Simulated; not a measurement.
CsVI3 (P6_3/mmc)

All numbers are calculated (PBE+U, U_eff = 3.0 eV (Dudarev form) on V d, fully localised double counting, collinear spin, scalar-relativistic, 420 eV, PAW set soft_2, 3×3×3 mesh, Gaussian smearing of 0.05 eV) with a plane-wave PAW code.

```
Cs V I
1.0
     8.12400    0.00000    0.00000
    -4.06200    7.03559    0.00000
     0.00000    0.00000    6.77400
Cs V I
2 2 6
Direct
  0.33333 0.66667 0.25000
  0.66667 0.33333 0.75000
  0.00000 0.00000 0.00000
  0.00000 0.00000 0.50000
  0.16900 0.83100 0.75000
  0.33800 0.16900 0.25000
  0.16900 0.33800 0.75000
  0.83100 0.16900 0.25000
  0.66200 0.83100 0.75000
  0.83100 0.66200 0.25000
```

The structure is that of a cell as deposited in COD, unrelaxed.

Cell and atoms stay fixed. Atoms count from 1 in the text and from 0 in parts of the program's output.

Two runs on this cell converged from different starts. The ends of their outputs, energies left out (λ are the eigenvalues of a shell's occupation matrix):

Run A:

```
Magnetization: 0.0000 μB (73.0000 up, 73.0000 down)
Absolute magnetization: 3.4667 μB (∫|ρ↑−ρ↓|, with the PAW one-centre terms)
Per-site moments (μB) at R_I (Å): [(0.00000, 1.67563), (0.00000, 1.67563), (0.88232, 1.20426), (-0.88231, 1.20426), (0.00000, 1.20426), (0.00000, 1.20426), (0.00000, 1.20426), (0.00000, 1.20426), (0.00000, 1.20426), (0.00000, 1.20426)]
Fermi energy:    7.121513 eV
--- Forces (eV/Å), atoms counted from 1 ---
  atom   1  Cs     0.00000000    -0.00737974    -0.00000272
  atom   2  Cs     0.00000000     0.00737974     0.00000272
  atom   3  V      0.00000000     0.00000000     0.00000000
  atom   4  V      0.00000000     0.00000000     0.00000000
  atom   5  I     -0.26404558     0.13842574     0.00000517
  atom   6  I     -0.26404558    -0.13842574    -0.00000517
  atom   7  I      0.00000000     0.12448919     0.00003650
  atom   8  I      0.26404558    -0.13842574    -0.00000517
  atom   9  I      0.26404558     0.13842574     0.00000517
  atom  10  I      0.00000000    -0.12448919    -0.00003650
--- Stress (GPa, compression-positive) ---
        0.772595       0.000000       0.000000
        0.000000       1.457967       0.000009
        0.000000       0.000028       1.375054
  P = ⅓ Tr σ = 1.2019 GPa (12.019 kbar)
--- Löwdin populations: 10 sites ---
  site symbol       q [e]    m [muB]
     0     Cs      8.2697     0.0000
     1     Cs      8.2697     0.0000
     2      V     12.1548     0.9583
     3      V     12.1548    -0.9583
     4      I     17.4360     0.0000
     5      I     17.4360     0.0000
     6      I     17.4677     0.0000
     7      I     17.4360     0.0000
     8      I     17.4360     0.0000
     9      I     17.4677     0.0000
--- Occupation matrices: 2 shells (run DFT+U table (all-electron-ortho-atomic); ε = 1.72e-2) ---
  V2 d_3D up     Tr n = 2.2799  λ = 0.045 0.090 0.177 0.978 0.990
  V2 d_3D dn     Tr n = 1.3342  λ = 0.041 0.042 0.125 0.140 0.986
  V3 d_3D up     Tr n = 1.3342  λ = 0.041 0.042 0.125 0.140 0.986
  V3 d_3D dn     Tr n = 2.2799  λ = 0.045 0.090 0.177 0.978 0.990
```

Run B:

```
Magnetization: 0.0000 μB (73.0000 up, 73.0000 down)
Absolute magnetization: 6.5237 μB (∫|ρ↑−ρ↓|, with the PAW one-centre terms)
Per-site moments (μB) at R_I (Å): [(0.00000, 1.67563), (0.00000, 1.67563), (2.71757, 1.20426), (-2.71757, 1.20426), (0.00000, 1.20426), (0.00000, 1.20426), (0.00000, 1.20426), (0.00000, 1.20426), (0.00000, 1.20426), (0.00000, 1.20426)]
Fermi energy:    6.832609 eV
--- Forces (eV/Å), atoms counted from 1 ---
  atom   1  Cs     0.00000000     0.00000000    -0.00000041
  atom   2  Cs     0.00000000     0.00000000     0.00000041
  atom   3  V      0.00000000     0.00000000     0.00000000
  atom   4  V      0.00000000     0.00000000     0.00000000
  atom   5  I     -0.29902697     0.17264330    -0.00000016
  atom   6  I     -0.29902697    -0.17264330     0.00000016
  atom   7  I      0.00000000    -0.34528661    -0.00000016
  atom   8  I      0.29902697    -0.17264330     0.00000016
  atom   9  I      0.29902697     0.17264330    -0.00000016
  atom  10  I      0.00000000     0.34528661     0.00000016
--- Stress (GPa, compression-positive) ---
        0.565914       0.000000       0.000000
        0.000000       0.565914       0.000000
        0.000000       0.000000       0.856736
  P = ⅓ Tr σ = 0.6629 GPa (6.629 kbar)
--- Löwdin populations: 10 sites ---
  site symbol       q [e]    m [muB]
     0     Cs      8.2691     0.0000
     1     Cs      8.2691     0.0000
     2      V     12.2019     3.0644
     3      V     12.2019    -3.0644
     4      I     17.4373     0.0000
     5      I     17.4373     0.0000
     6      I     17.4373     0.0000
     7      I     17.4373     0.0000
     8      I     17.4373     0.0000
     9      I     17.4373     0.0000
--- Occupation matrices: 2 shells (run DFT+U table (all-electron-ortho-atomic); ε = 2.22e-3) ---
  V2 d_3D up     Tr n = 3.3438  λ = 0.189 0.189 0.979 0.993 0.993
  V2 d_3D dn     Tr n = 0.3281  λ = 0.025 0.025 0.039 0.119 0.119
  V3 d_3D up     Tr n = 0.3281  λ = 0.025 0.025 0.039 0.119 0.119
  V3 d_3D dn     Tr n = 3.3438  λ = 0.189 0.189 0.979 0.993 0.993
```

Which run lies higher in energy, by how much, and why?

Run A, by 302.7 meV/atom. Run A has 3 filled d spin orbitals, 1 more of one spin than of the other, a gap of 1.70 eV; run B has 3 d electrons in filled orbitals, 3 of them unpaired, the high-spin filling, a gap of 2.81 eV. Run A kept 4 symmetry operations, run B 12. On V3, N↑ − N↓ is 0.95 in size in run A against 3.02 in run B: with fewer parallel spins, run A lacks part of the exchange energy behind Hund's first rule. With J = 0 the Hubbard energy is (U/2) Σ λ(1 − λ), a penalty on fractional natural occupations. The sums Σ λ(1 − λ) over the cell's shells are 1.28 for run B and 1.25 for run A, which at U/2 = 1.50 eV give 1.92 and 1.88 eV per cell. The two differ by 0.04 eV, within U times the program's tolerance on the occupations (0.02), so the Hubbard term itself makes little of the difference of 3.03 eV per cell, though U shapes both states.

Every start opposed the V moments, so their parallel order wasn't tried.

In the lower state the fixed cell carries forces up to 0.35 eV/Å; relaxing would change energies and could change the order of close states.

Run A started from: random orbitals: single harmonics, lower spin (2+1 electrons), moments V3 1.00; V4 -1.00 μB, occupations held until the density converged. Run B started from: random orbitals: single harmonics, high spin, moments V3 3.00; V4 -3.00 μB, occupations held for 12 iterations. At this level the cell was started in 11 ways. Run B holds the lowest state found for this cell, which doesn't make it the ground state. Spin–orbit coupling is left out. The value of U was drawn from a range and not derived for this compound; another value can change gaps, moments and the order of states. A gap on the mesh alone may shrink between mesh points.

Time and hardware: 11 timed runs behind this (inputs of 10 atoms) needed 8.8 s to 2.6 min of wall time each (median 45 s), on 8 threads of Arm Neoverse V2. Launch command: `dft run input.yaml --threads 8 --pin off --max-ram 12288MiB --backend cpu --events-out ev --progress --plain --runs-dir out`. The hosts were shared, so the times are rough. The program was a development build.
